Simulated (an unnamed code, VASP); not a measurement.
# Si53C55 (C_Si2): VASP beside the unnamed code, part 2 of 2

Wanted: the spread between two codes on one cell, functional and k mesh. Of the first pair: The structure shown is the start of the unnamed-code relaxation below; VASP solves that cell, so the two are compared at the walk's first step.

VASP 6.6.1 and the unnamed code.

So far: The structure; the unnamed code: relaxation, r2SCAN.

## 3. VASP: single point, r2SCAN, start cell, pair 1

Level of this step: r2SCAN, spin-polarised from a ferromagnetic start; plane waves and PAW (Si, C) (VASP).

The same cell, functional and mesh now go to VASP, with its own data sets.

Lines of VASP's logs that name or quote its potential files are left out.

Input file INCAR:

```
SYSTEM = Si53C55
PREC = Accurate
ENCUT = 580
EDIFF = 1E-06
NELM = 200
ISMEAR = 0
SIGMA = 0.01
LREAL = Auto
ALGO = Normal
METAGGA = R2SCAN
LASPH = .TRUE.
NELECT = 430
NBANDS = 296
ISPIN = 2
MAGMOM = 0 0 0 0 0 0 0 0 0 0 0 0 0 0 0 0 0 0 0 0 0 0 0 0 0 0 0 0 0 0 0 0 0 0 0 0 0 0 0 0 0 0 0 0 0 0 0 0 0 0 0 0 0 0.02 0.02 0.03 0.02 0.02 0.02 0.02 0.03 0.02 0.02 0.03 0.02 0.02 0.02 0.02 0.02 0.02 0.02 0.02 0.02 0.03 0.03 0.03 0.02 0 0.03 0.02 0.03 0.03 0.03 0.02 0.02 0.02 0.02 0.02 0.03 0.02 0.02 0.03 0.03 0.03 0.03 0.02 0.03 0.02 0.03 0.03 0.03 0.02 0.03 0.02 0.03 0.02 0.03 0.02
LORBIT = 11
LWAVE = .FALSE.
LCHARG = .FALSE.
ISIF = 2
ISYM = 0
NUPDOWN = 2
GGA_COMPAT = .FALSE.
LMIXTAU = .TRUE.
NCORE = 2
```

Input file POSCAR:

```
Si53C55
1.0
    9.2359949282      0.0000000000      0.0000000000
   -4.6179974641      7.9986062370      0.0000000000
    0.0000000000      0.0000000000     15.1078644027
Si C
53 55
Direct
    0.1080748974      0.2161660355      0.8338054052
    0.2262470959      0.1171176543      0.3336562909
    0.2169210462      0.1058271873      0.6671970129
[... 5 atom lines left out ...]
    0.2175807186      0.4387835700      0.6656379573
[... 7 atom lines left out ...]
    0.9992169818      0.6682565489      0.4966705949
[... 1 atom line left out ...]
    0.4494273890      0.2235378198      0.8348498943
[... 1 atom line left out ...]
    0.5579598875      0.1163655232      0.6682886959
[... 1 atom line left out ...]
    0.3364448807      0.0011988339      0.4968603636
[... 1 atom line left out ...]
    0.4442302134      0.5568961477      0.8361723843
    0.5547643509      0.4478927820      0.3306929998
[... 1 atom line left out ...]
    0.3377711897      0.3319304540      0.5004506129
[... 3 atom lines left out ...]
    0.5575703876      0.7804892271      0.6694557040
[... 1 atom line left out ...]
    0.3390826310      0.6706509661      0.4986145493
[... 1 atom line left out ...]
    0.7717259635      0.2194178521      0.8321675165
[... 5 atom lines left out ...]
    0.7763089669      0.5591334124      0.8348289781
[... 1 atom line left out ...]
    0.8827948047      0.4414180290      0.6657639182
[... 1 atom line left out ...]
    0.6613447573      0.3286725114      0.5009551184
[... 1 atom line left out ...]
    0.7740501032      0.8846247447      0.8307706944
[... 1 atom line left out ...]
    0.8861586477      0.7722509168      0.6680470999
[... 1 atom line left out ...]
    0.6614414563      0.6645202730      0.4979283504
[... 3 atom lines left out ...]
    0.1089481352      0.2194159767      0.7050760926
[... 1 atom line left out ...]
    0.2259324898      0.1172054196      0.5409135787
[... 3 atom lines left out ...]
    0.1165413360      0.5606551776      0.7087468298
[... 1 atom line left out ...]
    0.2185940448      0.4465274192      0.5402686166
[... 1 atom line left out ...]
    0.0019722514      0.6626967053      0.8751931873
[... 1 atom line left out ...]
    0.1148621769      0.8876757762      0.7098524129
[... 3 atom lines left out ...]
    0.3340632460      0.9953465643      0.8731872784
[... 1 atom line left out ...]
    0.4402871828      0.2213503137      0.7103555945
[... 1 atom line left out ...]
    0.5537875331      0.1148577606      0.5400922184
[... 1 atom line left out ...]
    0.5494937647      0.4425822318      0.6668789666
    0.3364113789      0.3320165941      0.8720758043
    0.3270905595      0.3304624483      0.3742928087
    0.4404347258      0.5516429824      0.7057413752
[... 1 atom line left out ...]
    0.5501034158      0.4426731227      0.5400184157
[... 1 atom line left out ...]
    0.3350934139      0.6640646936      0.8720104079
[... 1 atom line left out ...]
    0.4457962577      0.8939203641      0.7098271942
[... 1 atom line left out ...]
    0.5501399754      0.7760714575      0.5430639157
[... 3 atom lines left out ...]
    0.7808300822      0.2244883604      0.7108491785
[... 3 atom lines left out ...]
    0.6604378221      0.3298242121      0.8742269356
    0.6633044938      0.3347734494      0.3723313799
    0.7828185593      0.5555049053      0.7091630368
[... 1 atom line left out ...]
    0.8915123603      0.4473026792      0.5443797866
[... 1 atom line left out ...]
    0.6613234668      0.6667996701      0.8742637376
    0.6635380705      0.6696000330      0.3751727477
    0.7791383622      0.8895829835      0.7047665187
[... 1 atom line left out ...]
    0.8849694704      0.7717543303      0.5408391141
    0.7745429633      0.8919006373      0.0416337467
```

Input file KPOINTS:

```
Points of the shifted mesh
1
Reciprocal
 0.2500000000  0.2500000000  0.2500000000 1
```

The projector-augmented-wave data sets are Si and C (PBE family, release 64).

Run with:

```console
$ mpirun -np 8 vasp_std
```

Numbers of over 12 decimals in the logs are rounded to 6 here.

Output:

```text
[banner, memory and clock lines left out]
running    8 mpi-ranks, on    1 nodes
[...]
|                                                                             |
|               ----> ADVICE to this user running VASP <----                  |
|                                                                             |
|     You enforced a specific xc type in the INCAR file but a different       |
|     [... a line on the potential file left out ...]
|     I HOPE YOU KNOW WHAT YOU ARE DOING!                                     |
|                                                                             |

 LDA part: xc-table for (None), standard interpolation
 POSCAR, INCAR and KPOINTS ok, starting setup
[...]
entering main loop
       N       E                     dE             d eps       ncg     rms          rms(c)
DAV:   1     0.117379377891E+04    0.11738E+04   -0.21598E+05  1184   0.148E+03
DAV:   2    -0.105008566092E+04   -0.22239E+04   -0.20950E+04  1448   0.254E+02
DAV:   3    -0.120804961359E+04   -0.15796E+03   -0.15607E+03  1472   0.624E+01
DAV:   4    -0.121159701646E+04   -0.35474E+01   -0.35311E+01  1440   0.102E+01
DAV:   5    -0.121169857022E+04   -0.10155E+00   -0.10137E+00  1456   0.162E+00BRMIX: very serious problems
 the old and the new charge density differ
 old charge density:   432.00000 new  430.00000
    0.665E+01
DAV:   6    -0.111417801164E+04    0.97521E+02   -0.27593E+02  1376   0.230E+01    0.372E+01
DAV:   7    -0.105784010593E+04    0.56338E+02   -0.21988E+01  1408   0.876E+00    0.158E+01
DAV:   8    -0.110820894952E+04   -0.50369E+02   -0.16420E+01  1296   0.773E+00    0.103E+01
DAV:   9    -0.107817282755E+04    0.30036E+02   -0.51323E+00  1296   0.480E+00    0.469E+00
[...]
DAV:  23    -0.105585933019E+04   -0.14674E-04   -0.10817E-05  1280   0.667E-03    0.576E-03
DAV:  24    -0.105585932873E+04    0.14663E-05   -0.20182E-06   856   0.346E-03    0.337E-03
DAV:  25    -0.105585932791E+04    0.81696E-06   -0.11120E-06   688   0.194E-03
   1 F= -.10558593E+04 E0= -.10558593E+04  d E =-.122153E-03  mag=     2.0000
```

OUTCAR, selected parts (step 3):

```text
  FREE ENERGIE OF THE ION-ELECTRON SYSTEM (eV)
  ---------------------------------------------------
  free  energy   TOTEN  =     -1055.8593279104 eV

  energy  without entropy=    -1055.8592057573  energy(sigma->0) =    -1055.85926683

 magnetization (x)
# of ion       s       p       d       tot
------------------------------------------
    1       -0.001   0.000   0.000  -0.001
    2       -0.001   0.000   0.000  -0.001
    3       -0.001  -0.000   0.000  -0.002
    4       -0.001   0.003   0.000   0.002
    5       -0.001   0.001   0.000  -0.000
    6       -0.000   0.001   0.000   0.001
    7       -0.001   0.000   0.000  -0.001
    8       -0.001   0.003   0.000   0.001
    9       -0.002  -0.000   0.000  -0.002
   10       -0.001   0.002   0.000   0.001
   11       -0.002   0.003   0.000   0.001
   12       -0.001   0.002   0.000   0.001
   13       -0.001  -0.000   0.000  -0.001
[...]
--------------------------------------------------
tot          0.021   1.192   0.000   1.212
```

The cell is charged against a uniform background.

The run ends at a pressure of -4.25 GPa, with forces up to 3.0 eV/Å.

## 4. Differences

Known differences besides the potentials themselves: VASP starts from the moments at which the unnamed code ended; VASP keeps PBE cores, the unnamed code makes them for the functional; fixed occupations in the unnamed code, narrow Gaussian smearing in VASP; the cutoff is 500 eV in the unnamed code and 580 eV in VASP (PREC = Accurate, projectors in real space). Total energies have different zeros and are not compared.

Forces on 7 of the 108 atoms, those with the largest forces and the largest differences (eV/Å; atoms numbered as in POSCAR):

| atom | unnamed code x, y, z | VASP x, y, z |
| --- | --- | --- |
| Si28 | -2.151, 0.229, -0.235 | -2.143, 0.229, -0.233 |
| C74 | 0.291, 2.300, -1.459 | 0.291, 2.285, -1.451 |
| C80 | 1.623, 1.186, 0.483 | 1.618, 1.184, 0.482 |
| C81 | 2.476, -0.694, -0.050 | 2.461, -0.685, -0.044 |
| C83 | 1.167, 0.608, 2.679 | 1.160, 0.605, 2.655 |
| C94 | 0.910, -1.731, -0.597 | 0.912, -1.726, -0.597 |
| C99 | -2.882, -0.923, -0.138 | -2.866, -0.914, -0.138 |

The forces differ by 4.6 meV/Å r.m.s., which is 0.5 % of the r.m.s. force of 0.882 eV/Å (both taken over all components). Moments aren't recorded for both runs of this pair, so they may hold unlike magnetic states. The cell carries a charge of +2 e against a uniform background, so its pressure also hangs on how the neutralising background is counted, and in a defect's cell a gap may be the spacing between its levels.

## 5. The unnamed code: relaxation, r2SCAN

This run makes the geometry at which the two programs are then compared.

The structure compared here is the end of the unnamed-code relaxation.

This is the run of step 2 again, met here at its other cell.

## 6. VASP: single point, r2SCAN, relaxed atoms in a fixed cell, pair 2

The same cell, functional and mesh now go to VASP, with its own data sets.

INCAR is that of step 3.

Input file POSCAR:

```
Si53C55
1.0
    9.2359949308     -0.0000000029      0.0000000000
   -4.6179974629      7.9986062407      0.0000000000
    0.0000000000      0.0000000000     15.1078644000
Si C
53 55
Direct
    0.1119089005      0.2208025233      0.8329445657
    0.2209698730      0.1124755368      0.3337514660
    0.2250141729      0.1147611143      0.6657543742
[... 5 atom lines left out ...]
    0.2253543132      0.4425116135      0.6659075358
[... 7 atom lines left out ...]
    0.9990645470      0.6671244656      0.4996659569
[... 1 atom line left out ...]
    0.4477996387      0.2256187598      0.8307106505
[... 1 atom line left out ...]
    0.5568618314      0.1145210882      0.6658713687
[... 1 atom line left out ...]
    0.3318534360      0.9999462523      0.4997099996
[... 1 atom line left out ...]
    0.4475375000      0.5519736963      0.8307023577
    0.5538846339      0.4453252631      0.3335790284
[... 1 atom line left out ...]
    0.3343712228      0.3344981439      0.5031154344
[... 3 atom lines left out ...]
    0.5567117327      0.7739678307      0.6659268061
[... 1 atom line left out ...]
    0.3320769424      0.6668601180      0.4997658573
[... 1 atom line left out ...]
    0.7787386159      0.2208176647      0.8330718443
[... 5 atom lines left out ...]
    0.7737925726      0.5516455960      0.8307553133
[... 1 atom line left out ...]
    0.8848052409      0.4423702368      0.6658554349
[... 1 atom line left out ...]
    0.6644552479      0.3344315207      0.5028707210
[... 1 atom line left out ...]
    0.7786946923      0.8876232817      0.8329608445
[... 1 atom line left out ...]
    0.8845885170      0.7743837763      0.6657213982
[... 1 atom line left out ...]
    0.6643925001      0.6645577848      0.5030667517
[... 3 atom lines left out ...]
    0.1104618089      0.2215825059      0.7081214467
[... 1 atom line left out ...]
    0.2203215180      0.1110387542      0.5415825504
[... 3 atom lines left out ...]
    0.1107296168      0.5547901364      0.7075467834
[... 1 atom line left out ...]
    0.2205329311      0.4447863004      0.5416397109
[... 1 atom line left out ...]
    0.9984791841      0.6642078121      0.8720374070
[... 1 atom line left out ...]
    0.1106688378      0.8884493986      0.7075122697
[... 3 atom lines left out ...]
    0.3351736862      0.0008466300      0.8720734837
[... 1 atom line left out ...]
    0.4561651778      0.2453292497      0.7035591403
[... 1 atom line left out ...]
    0.5539834879      0.1111103375      0.5416380016
[... 1 atom line left out ...]
    0.5562193999      0.4433035316      0.6660921883
    0.3340747586      0.3319679328      0.8743433134
    0.3335955323      0.3350636071      0.3767648564
    0.4553264538      0.5438358975      0.7036429210
[... 1 atom line left out ...]
    0.5542111005      0.4446325460      0.5555216169
[... 1 atom line left out ...]
    0.3350678223      0.6642541986      0.8721741362
[... 1 atom line left out ...]
    0.4443263517      0.8883541781      0.7075545409
[... 1 atom line left out ...]
    0.5540687910      0.7782391401      0.5416357643
[... 3 atom lines left out ...]
    0.7774808203      0.2215501468      0.7082010839
[... 3 atom lines left out ...]
    0.6674448061      0.3318671992      0.8744582394
    0.6641683944      0.3349119956      0.3766482828
    0.7535986112      0.5427782994      0.7035263084
[... 1 atom line left out ...]
    0.8876422305      0.4447946378      0.5416055831
[... 1 atom line left out ...]
    0.6673795697      0.6653264004      0.8743435819
    0.6640427207      0.6654984893      0.3767225453
    0.7775565396      0.8886442817      0.7081226005
[... 1 atom line left out ...]
    0.8877119993      0.7783706827      0.5415534165
    0.7778978117      0.8875481590      0.0415338363
```

KPOINTS is that of step 3.

Run with:

```console
$ mpirun -np 8 vasp_std
```

Output:

```text
[banner, memory and clock lines left out]
running    8 mpi-ranks, on    1 nodes
[...]
[... a notice as in an earlier step ...]

 LDA part: xc-table for (None), standard interpolation
 POSCAR, INCAR and KPOINTS ok, starting setup
[...]
entering main loop
       N       E                     dE             d eps       ncg     rms          rms(c)
DAV:   1     0.116923139151E+04    0.11692E+04   -0.21591E+05  1184   0.148E+03
DAV:   2    -0.105333897210E+04   -0.22226E+04   -0.20938E+04  1440   0.254E+02
DAV:   3    -0.121134275984E+04   -0.15800E+03   -0.15605E+03  1472   0.623E+01
DAV:   4    -0.121489333053E+04   -0.35506E+01   -0.35345E+01  1440   0.102E+01
DAV:   5    -0.121499512230E+04   -0.10179E+00   -0.10161E+00  1456   0.161E+00BRMIX: very serious problems
 the old and the new charge density differ
 old charge density:   432.00000 new  430.00000
    0.656E+01
DAV:   6    -0.111900631615E+04    0.95989E+02   -0.27308E+02  1376   0.226E+01    0.368E+01
DAV:   7    -0.106142037491E+04    0.57586E+02   -0.20589E+01  1400   0.835E+00    0.153E+01
DAV:   8    -0.111313263906E+04   -0.51712E+02   -0.15539E+01  1264   0.770E+00    0.103E+01
DAV:   9    -0.108262233994E+04    0.30510E+02   -0.52072E+00  1272   0.478E+00    0.446E+00
[...]
DAV:  24    -0.106062705375E+04   -0.14394E-04   -0.19825E-05  1272   0.856E-03    0.501E-03
DAV:  25    -0.106062705499E+04   -0.12381E-05   -0.13945E-06   688   0.243E-03    0.400E-03
DAV:  26    -0.106062705466E+04    0.33026E-06   -0.32402E-07   688   0.105E-03
   1 F= -.10606271E+04 E0= -.10606271E+04  d E =-.252648E-23  mag=     2.0000
```

OUTCAR, selected parts (step 6):

```text
  FREE ENERGIE OF THE ION-ELECTRON SYSTEM (eV)
  ---------------------------------------------------
  free  energy   TOTEN  =     -1060.6270546604 eV

  energy  without entropy=    -1060.6270546604  energy(sigma->0) =    -1060.62705466

 magnetization (x)
# of ion       s       p       d       tot
------------------------------------------
    1       -0.001   0.000   0.000  -0.001
    2       -0.001   0.000   0.000  -0.001
    3       -0.001   0.001   0.000   0.000
    4       -0.001   0.001   0.000  -0.000
    5       -0.001   0.002   0.000   0.001
    6       -0.001   0.001   0.000   0.000
    7       -0.001   0.001   0.000  -0.000
    8       -0.001   0.001   0.000  -0.000
    9       -0.001   0.000   0.000  -0.001
   10       -0.001   0.001   0.000  -0.000
   11       -0.001   0.002   0.000   0.001
   12       -0.001   0.001   0.000   0.000
   13       -0.001   0.000   0.000  -0.001
[...]
--------------------------------------------------
tot          0.021   1.194   0.000   1.214
```

The run ends at a pressure of -5.72 GPa, with forces up to 0.034 eV/Å.

## 7. Side by side

The two programs side by side:

| quantity | unnamed code | VASP | difference |
| --- | --- | --- | --- |
| total moment, fixed by the input (μB) | 2.00 | 2.00 | 0.00 |

The largest component of a force difference here is 33 meV/Å. The cell carries a charge of +2 e against a uniform background, so its pressure also hangs on how the neutralising background is counted, and in a defect's cell a gap may be the spacing between its levels.

## 8. What came out

```json
{
  "r.m.s. force difference (single point, r2SCAN, start cell, pair 1)": "0.52 % of the r.m.s. force",
  "difference in total moment, fixed by the input (single point, r2SCAN, relaxed atoms in a fixed cell, pair 2)": "0 μB"
}
```

The r.m.s. force difference is 0.52 % of the r.m.s. force (single point, r2SCAN, start cell, pair 1), within the 3 % picked in this series as the mark of a large difference. Such differences can come from data sets, numerical settings and the points named under the comparisons, not from the functional's error against experiment.

[Lines on the potential files, build, host, timing and source positions are cut from VASP's logs without a mark.]

[Logs are printed without paths, hosts, clocks, repeated set-up lines and the standing remarks that a program may print on its own settings, such as how far it seeks lower states.]

[Hosts, paths, dates, database ids (printed as entryN), source tags and the programs' standing remarks are cut or masked in the printed files.]

[VASP runs that did not converge can be left out without a line of their own.]
